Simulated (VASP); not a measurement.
# ZnF2 (P4_2/mnm) in VASP: band structure with LAK

Aim: the band structure of ZnF2 with LAK.

Program: VASP 6.6.1. These are calculated values, not measurements. Logs are shortened: lines on timing, memory, paths and dates and some standing lists are left out, and cuts for length are marked.

### 1 The structure

It takes space group P4_2/mnm (No. 136, tetragonal). Conventional cell: a = 4.705 Å, b = 4.705 Å, c = 3.134 Å, α = 90.00°, β = 90.00°, γ = 90.00°. Around Zn (site symmetry mmm) lie 6 F at 2.01 to 2.05 Å. F (site symmetry m2m) is surrounded by 3 Zn at 2.01 to 2.05 Å.

### 2 Band structure, LAK

The input, INCAR:

```
SYSTEM = ZnF2
PREC = Accurate ; ENCUT = 520
EDIFF = 1E-6 ; ISMEAR = -1
SIGMA = 0.05 ; LREAL = .FALSE.
LASPH = .TRUE. ; NELM = 80
ALGO = Normal ; ISIF = 2
LWAVE = .FALSE. ; LCHARG = .FALSE.
METAGGA = LAK ; LMIXTAU = .TRUE.
NBANDS = 35
```

The input, KPOINTS:

```
regular mesh
0
G
  6 6 9
  0 0 0
```

The input, POSCAR:

```
ZnF2
1.0
    4.7048000000      0.0000000000      0.0000000000
    0.0000000000      4.7048000000      0.0000000000
    0.0000000000      0.0000000000      3.1338000000
Zn F
2 4
Direct
    0.5000000000      0.5000000000      0.5000000000
    0.0000000000      0.0000000000      0.0000000000
    0.8024000000      0.1976000000      0.5000000000
    0.6976000000      0.6976000000      0.0000000000
    0.1976000000      0.8024000000      0.5000000000
    0.3024000000      0.3024000000      0.0000000000
```

The input, KPOINTS_OPT:

```
path GXMGZRAZ,XR,MA
10
line-mode
reciprocal
 0.0000000000  0.0000000000  0.0000000000  G
 0.0000000000  0.5000000000  0.0000000000  X

 0.0000000000  0.5000000000  0.0000000000  X
 0.5000000000  0.5000000000  0.0000000000  M

 0.5000000000  0.5000000000  0.0000000000  M
 0.0000000000  0.0000000000  0.0000000000  G

 0.0000000000  0.0000000000  0.0000000000  G
 0.0000000000  0.0000000000  0.5000000000  Z

 0.0000000000  0.0000000000  0.5000000000  Z
 0.0000000000  0.5000000000  0.5000000000  R

 0.0000000000  0.5000000000  0.5000000000  R
 0.5000000000  0.5000000000  0.5000000000  A

 0.5000000000  0.5000000000  0.5000000000  A
 0.0000000000  0.0000000000  0.5000000000  Z

 0.0000000000  0.5000000000  0.0000000000  X
 0.0000000000  0.5000000000  0.5000000000  R

 0.5000000000  0.5000000000  0.0000000000  M
 0.5000000000  0.5000000000  0.5000000000  A
```

Potentials or basis: VASP PAW PBE potentials, release 64 (Zn, F).

The run is started by

```sh
cat potpaw_PBE.64/Zn/POTCAR potpaw_PBE.64/F/POTCAR > POTCAR
mpirun -np 1 vasp_std > vasp.out
```

OUTCAR:

```text
SYSTEM = ZnF2
   PREC = Accurate
   ENCUT = 520
   EDIFF = 1E-6
   ISMEAR = -1
   LREAL = .FALSE.
   LASPH = .TRUE.
   NELM = 80
   ISIF = 2
   METAGGA = LAK

 ion  position               nearest neighbor table
   1  0.500  0.500  0.500-   3 2.01   5 2.01   4 2.05   6 2.05   4 2.05   6 2.05
   2  0.000  0.000  0.000-   4 2.01   6 2.01   5 2.05   3 2.05   3 2.05   5 2.05
   3  0.802  0.198  0.500-   1 2.01   2 2.05   2 2.05
   4  0.698  0.698  0.000-   2 2.01   1 2.05   1 2.05
   5  0.198  0.802  0.500-   1 2.01   2 2.05   2 2.05
   6  0.302  0.302  0.000-   2 2.01   1 2.05   1 2.05

  LATTYP: Found a simple tetragonal cell.
 ALAT       =     4.7048000000
 C/A-ratio  =     0.6660856997

  Lattice vectors:

 A1 = (   4.7048000000,   0.0000000000,   0.0000000000)
 A2 = (   0.0000000000,   4.7048000000,   0.0000000000)
 A3 = (   0.0000000000,   0.0000000000,   3.1338000000)

Analysis of symmetry for initial positions (statically):
=====================================================================
 Subroutine PRICEL returns:
 Original cell was already a primitive cell.

 Routine SETGRP: Setting up the symmetry group for a
 simple tetragonal supercell.

 Subroutine GETGRP returns: Found 16 space group operations
 (whereof  8 operations were pure point group operations)
 out of a pool of 16 trial point group operations.

The static configuration has the point symmetry D_2h.
 The point group associated with its full space group is D_4h.

Analysis of symmetry for dynamics (positions and initial velocities):
=====================================================================
 Subroutine PRICEL returns:
 Original cell was already a primitive cell.

 Routine SETGRP: Setting up the symmetry group for a
 simple tetragonal supercell.

 Subroutine GETGRP returns: Found 16 space group operations
 (whereof  8 operations were pure point group operations)
 out of a pool of 16 trial point group operations.

The dynamic configuration has the point symmetry D_2h.
 The point group associated with its full space group is D_4h.

 Subroutine INISYM returns: Found 16 space group operations
 (whereof  8 operations are pure point group operations),
 and found     1 'primitive' translations

----------------------------------------------------------------------------------------

                                     Primitive cell

  volume of cell :      69.3671

  direct lattice vectors                    reciprocal lattice vectors
     4.704800000  0.000000000  0.000000000     0.212548886  0.000000000  0.000000000
     0.000000000  4.704800000  0.000000000     0.000000000  0.212548886  0.000000000
     0.000000000  0.000000000  3.133800000     0.000000000  0.000000000  0.319101410

  length of vectors
     4.704800000  4.704800000  3.133800000     0.212548886  0.212548886  0.319101410

  position of ions in fractional coordinates (direct lattice)
     0.500000000  0.500000000  0.500000000
     0.000000000  0.000000000  0.000000000
     0.802400000  0.197600000  0.500000000
     0.697600000  0.697600000  0.000000000
     0.197600000  0.802400000  0.500000000
     0.302400000  0.302400000  0.000000000

  ion indices of the primitive-cell ions
   primitive index   ion index
                 1           1
                 2           2
                 3           3
                 4           4
                 5           5
                 6           6

----------------------------------------------------------------------------------------

 KPOINTS: regular mesh

Automatic generation of k-mesh.
 Grid dimensions read from file:
 generate k-points for:    6    6    9

 Generating k-lattice:

  Cartesian coordinates                     Fractional coordinates (reciprocal lattice)
     0.035424814  0.000000000  0.000000000     0.166666667  0.000000000  0.000000000
     0.000000000  0.035424814  0.000000000     0.000000000  0.166666667  0.000000000
     0.000000000  0.000000000  0.035455712     0.000000000  0.000000000  0.111111111

  Length of vectors
     0.035424814  0.035424814  0.035455712

  Shift w.r.t. Gamma in fractional coordinates (k-lattice)
     0.000000000  0.000000000  0.000000000

 Subroutine IBZKPT returns following result:
 ===========================================

 Found     50 irreducible k-points:

 Following reciprocal coordinates:
            Coordinates               Weight
  0.000000  0.000000  0.000000      1.000000
  0.166667  0.000000  0.000000      4.000000
  0.333333  0.000000  0.000000      4.000000
  0.500000  0.000000  0.000000      2.000000
  0.166667  0.166667  0.000000      4.000000
  0.333333  0.166667  0.000000      8.000000
[... 16 lines left out ...]
  0.333333  0.000000  0.222222      8.000000
  0.500000  0.000000  0.222222      4.000000
 [... further k-points ...]
   k-points           NKPTS =     50   k-points in BZ     NKDIM =     50   number of bands    NBANDS=     35
   number of dos      NEDOS =    301   number of ions     NIONS =      6
   total plane-waves  NPLWV =  31104
   dimension x,y,z NGX =    36 NGY =   36 NGZ =   24
   dimension x,y,z NGXF=    72 NGYF=   72 NGZF=   48
   ions per type =               2   4
   NGX,Y,Z   is equivalent  to a cutoff of  12.72, 12.72, 12.73 a.u.
   NGXF,Y,Z  is equivalent  to a cutoff of  25.44, 25.44, 25.46 a.u.
 SYSTEM =  ZnF2
   PREC   = accura    normal or accurate (medium, high low for compatibility)
   ISTART =      0    job   : 0-new  1-cont  2-samecut
   ICHARG =      2    charge: 1-file 2-atom 10-const
   ISPIN  =      1    spin polarized calculation?
   LNONCOLLINEAR =      F non collinear calculations
   LSORBIT =      F    spin-orbit coupling
   LASPH  =      T    aspherical Exc in radial PAW
   ENCUT  =  520.0 eV  38.22 Ry    6.18 a.u.   8.75  8.75  5.83*2*pi/ulx,y,z
   NELM   =     80;   NELMIN=  2; NELMDL= -5     # of ELM steps
   EDIFF  = 0.1E-05   stopping-criterion for ELM
   LREAL  =      F    real-space projection
   EDIFFG = 0.1E-04   stopping-criterion for IOM
   NSW    =      0    number of steps for IOM
   IBRION =     -1    ionic relax: 0-MD 1-quasi-New 2-CG
   NFREE  =      0    steps in history (QN), initial steepest desc. (CG)
   ISIF   =      2    stress and relaxation
   ISYM   =      2    0-nonsym 1-usesym 2-fastsym
   POTIM  = 0.5000    time-step for ionic-motion
   TEBEG  =    0.0;   TEEND  =   0.0 temperature during run
   PSTRESS=    0.0 pullay stress
   NELECT =      52.0000    total number of electrons
   NUPDOWN=      -1.0000    fix difference up-down
   EMIN   =  10.00;   EMAX   =-10.00  energy-range for DOS
   EFERMI =   0.00;   METHOD = LEGACY
   ISMEAR =    -1;   SIGMA  =   0.05  broadening in eV -4-tet -1-fermi 0-gaus
   EFERMI_NEDOS =   21; number of points for ismear=-14 and -15
   IALGO  =     38    algorithm
   IMIX   =      4    mixing-type and parameters
     AMIX     =   0.40;   BMIX     =  1.00
     AMIX_MAG =   1.60;   BMIX_MAG =  1.00
  volume/ion in A,a.u.               =      11.56        78.02
  Fermi-wavevector in a.u.,A,eV,Ry     =   1.487161  2.810327 30.091308  2.211649
  Thomas-Fermi vector in A             =   2.600357
   LORBIT       =      0    0 simple, 1 ext, 2 COOP (PROOUT), +10 PAW based schemes
   METAGGA = LAK    functional components
   LHFCALC =     F    Hartree Fock is set to
   AEXX    =    0.0000 exact exchange contribution
   IVDW    =     0    specifies the selected vdW correction
   LEPSILON=     F    determine dielectric tensor
   LRPA    =     F    only Hartree local field effects (RPA)
 non-spin polarized calculation
  energy-cutoff  :      520.00
  volume of cell :       69.37
 maximum number of plane-waves:      1899
 NGX is ok and might be reduce to    36
   NGX = 17   NGY = 17   NGZ = 11

 number of electron      51.9999958 magnetization

 Free energy of the ion-electron system (eV)
  ---------------------------------------------------
  ext. energy  EPLUGINS =         0.00000000
  ---------------------------------------------------
  free energy    TOTEN  =         7.43353872 eV

  energy without entropy =        7.43353872  energy(sigma->0) =        7.43353872

 E-fermi :  -0.3696     XC(G=0): -10.9682

 val. band max:       -1.5390364330   @ k =   0.0000   0.0000   0.0000
 cond. band min:       2.7175132957   @ k =   0.0000   0.0000   0.0000
 fundamental gap:      4.2565497287
 Fermi energy:        -0.3695604585

 k-point     1 :       0.0000    0.0000    0.0000
  band No.  band energies     occupation
      1     -25.2608      2.00000
      2     -24.5751      2.00000
      3     -24.5751      2.00000
      4     -24.5283      2.00000
      5      -7.7570      2.00000
      6      -6.9764      2.00000
[... 27 lines left out ...]
     34      14.7700      0.00000
     35      14.7700      0.00000

 k-point     2 :       0.1667    0.0000    0.0000
  band No.  band energies     occupation
      1     -25.2224      2.00000
      2     -24.6534      2.00000
      3     -24.5665      2.00000
      4     -24.5013      2.00000
      5      -7.6258      2.00000
      6      -6.9283      2.00000
[... 27 lines left out ...]
     34      15.0318      0.00000
     35      15.2046      0.00000

 k-point     3 :       0.3333    0.0000    0.0000
  band No.  band energies     occupation
      1     -25.1146      2.00000
      2     -24.7957      2.00000
      3     -24.5440      2.00000
      4     -24.4974      2.00000
      5      -7.2769      2.00000
      6      -6.8244      2.00000
[... 27 lines left out ...]
     34      15.6288      0.00000
     35      15.8125      0.00000
[... 723 lines left out ...]
 k-point    23 :       0.3333    0.0000    0.2222
  band No.  band energies     occupation
      1     -25.0015      2.00000
      2     -24.7418      2.00000
      3     -24.5406      2.00000
      4     -24.5169      2.00000
      5      -7.0069      2.00000
      6      -6.6075      2.00000
[... 27 lines left out ...]
     34      14.1218      0.00000
     35      14.3924      0.00000

 k-point    24 :       0.5000    0.0000    0.2222
  band No.  band energies     occupation
      1     -24.8757      2.00000
      2     -24.8757      2.00000
      3     -24.5263      2.00000
      4     -24.5263      2.00000
      5      -6.6483      2.00000
      6      -6.6483      2.00000
[... 27 lines left out ...]
     34      13.6588      0.00000
     35      15.7394      0.00000

 [... further k-points ...]

------------------------ aborting loop because EDIFF is reached ----------------------------------------

  FORCE on cell =-STRESS in cart. coord.  units (eV):
  Direction    XX          YY          ZZ          XY          YZ          ZX
  --------------------------------------------------------------------------------------
  -------------------------------------------------------------------------------------
  Total        0.8667730      0.8667730      1.1598786      0.0000000      0.0000000      0.0000000
  in kB       20.0199214     20.0199214     26.7898015      0.0000000      0.0000000      0.0000000
  external PRESSURE =      22.2765481 kB  Pullay stress =       0.0000000 kB

 VOLUME and BASIS-vectors are now :
 -----------------------------------------------------------------------------
  energy-cutoff  :      520.00
  volume of cell :       69.37
      direct lattice vectors                 reciprocal lattice vectors
     4.704800000  0.000000000  0.000000000     0.212548886  0.000000000  0.000000000
     0.000000000  4.704800000  0.000000000     0.000000000  0.212548886  0.000000000
     0.000000000  0.000000000  3.133800000     0.000000000  0.000000000  0.319101410

 POSITION                                       TOTAL-FORCE (eV/Angst)
 -----------------------------------------------------------------------------------
      2.35240      2.35240      1.56690        -0.000000      0.000000      0.000000
      0.00000      0.00000      0.00000        -0.000000      0.000000      0.000000
      3.77513      0.92967      1.56690         0.007749     -0.007749      0.000000
      3.28207      3.28207      0.00000        -0.007749     -0.007749      0.000000
      0.92967      3.77513      1.56690        -0.007749      0.007749     -0.000000
      1.42273      1.42273      0.00000         0.007749      0.007749     -0.000000
 -----------------------------------------------------------------------------------
    total drift:                               -0.000000      0.000000      0.000000

  FREE ENERGIE OF THE ION-ELECTRON SYSTEM (eV)
  ---------------------------------------------------
  free  energy   TOTEN  =         7.4335387164 eV

  energy  without entropy=        7.4335387164  energy(sigma->0) =        7.43353872
```

Run time: 6.3 min. Hardware: 1 thread of Intel Xeon 6975P-C (Granite Rapids), shared host; peak memory 0.29 GiB.

What came out:

```
Free energy             : 7.4335 eV
Pressure                : 2.2 GPa
Largest force           : 0.011 eV/Å
Band gap on the k mesh  : 4.26 eV, direct
Band gap along the path : 4.26 eV, direct
```

Forces on the atoms (eV/Å):
```
Zn   0.000  0.000  0.000
Zn   0.000  0.000  0.000
F    0.008 -0.008  0.000
F   -0.008 -0.008  0.000
F   -0.008  0.008  0.000
F    0.008  0.008  0.000
```

Stress tensor (GPa, compression positive):
```
2.00 0.00 0.00
0.00 2.00 0.00
0.00 0.00 2.68
```

Levels at the corners of the path, in eV from the valence-band top:
```
point  band 22  band 23  band 24  band 25  band 26  band 27  band 28  band 29  band 30  band 31
    Γ    -1.68    -1.35    -0.40    -0.40     0.00     4.26    10.41    10.45    10.45    13.96
    X    -1.74    -0.68    -0.68    -0.49    -0.49     6.91     6.91    11.34    11.34    13.97
    X    -1.74    -0.68    -0.68    -0.49    -0.49     6.91     6.91    11.34    11.34    13.97
    M    -1.51    -1.37    -1.37    -0.42    -0.42     7.97     7.97     9.81     9.81    15.72
    M    -1.51    -1.37    -1.37    -0.42    -0.42     7.97     7.97     9.81     9.81    15.72
    Γ    -1.68    -1.35    -0.40    -0.40     0.00     4.26    10.41    10.45    10.45    13.96
    Γ    -1.68    -1.35    -0.40    -0.40     0.00     4.26    10.41    10.45    10.45    13.96
    Z    -1.48    -1.28    -1.28    -1.27    -1.27     9.23     9.23    12.91    12.91    14.07
    Z    -1.48    -1.28    -1.28    -1.27    -1.27     9.23     9.23    12.91    12.91    14.07
    R    -1.97    -1.43    -1.43    -0.09    -0.09     9.85     9.85    11.20    11.20    14.92
    R    -1.97    -1.43    -1.43    -0.09    -0.09     9.85     9.85    11.20    11.20    14.92
    A    -1.63    -1.28    -1.28    -0.79    -0.79     9.21     9.21    12.11    12.11    13.34
    A    -1.63    -1.28    -1.28    -0.79    -0.79     9.21     9.21    12.11    12.11    13.34
    Z    -1.48    -1.28    -1.28    -1.27    -1.27     9.23     9.23    12.91    12.91    14.07
    X    -1.74    -0.68    -0.68    -0.49    -0.49     6.91     6.91    11.34    11.34    13.97
    R    -1.97    -1.43    -1.43    -0.09    -0.09     9.85     9.85    11.20    11.20    14.92
    M    -1.51    -1.37    -1.37    -0.42    -0.42     7.97     7.97     9.81     9.81    15.72
    A    -1.63    -1.28    -1.28    -0.79    -0.79     9.21     9.21    12.11    12.11    13.34
```

Caveat: the PAW data sets were made with another functional, which shifts forces and pressure a little.
